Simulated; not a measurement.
# AlCu3: start and end of a relaxation

A trial structure of AlCu3 was built thus: random cell by space group and Wyckoff sites (P6/mmm, No. 191). Its size is a rough estimate.

POSCAR.start

```
Al Cu
1.0
     3.91017    0.00000    0.00000
    -1.95509    3.38631    0.00000
     0.00000    0.00000    4.73283
Al Cu
1 3
Direct
  0.00000 0.00000 0.00000
  0.50000 0.00000 0.00000
  0.00000 0.50000 0.00000
  0.50000 0.50000 0.00000
```

All numbers below come from DFT PBE, scalar-relativistic, plane waves, PAW. Cutoff 420 eV, Gaussian smearing, Γ-centred meshes. Cell and atoms relax first on a coarse mesh and then on a finer one. In between, the cell is made exact in the group found at 0.06 Å. In metals the finer mesh still leaves noise of several meV/atom or more. The steps can't lower the symmetry of their start. No spin polarisation.

POSCAR.end

```
Al Cu
1.0
     5.02774    0.00000    0.00000
    -2.51387    4.35415    0.00000
     0.00000    0.00000    2.59485
Al Cu
1 3
Direct
  0.00000 0.00000 0.00000
  0.50000 0.00000 0.00000
  0.00000 0.50000 0.00000
  0.50000 0.50000 0.00000
```

The symmetry stays P6/mmm (No. 191). The volume per atom shrinks by 9.4 %, from 15.7 to 14.2 Å³. The shortest distance goes from 1.96 Å (Al–Cu and Cu–Cu) to 2.51 Å (Al–Cu and Cu–Cu). The ratio c/a of the conventional cell changes by a factor of 0.43. The energy falls by about 3.4 eV/atom (the start's value is from the coarse mesh).

```yaml
Volume_per_atom: 14.20 Å³
Density: 6.36 g/cm³
Formation_energy: +0.20 eV/atom
Gap_on_the_12×12×18_mesh_of_the_4-atom_cell: 0 eV (a metal)
```

Energies over the elements count from the elements' standard structures at the same level, with no fitted energy shifts. A positive value: parting into the elements would lower its energy.

The last run used Gaussian smearing of 0.10 eV. A structure relaxed within its symmetry needn't be a true minimum. In all, the 4 runs took 2.6 min on 1 thread of Intel(R) Xeon(R) Platinum 8259CL CPU @ 2.50GHz (Skylake/Cascade Lake) (shared host). Another cell of AlCu3 relaxed alike, in Pmmn (a Materials Project cell), lies 0.39 eV/atom lower, so this cell isn't the stable form at this level.
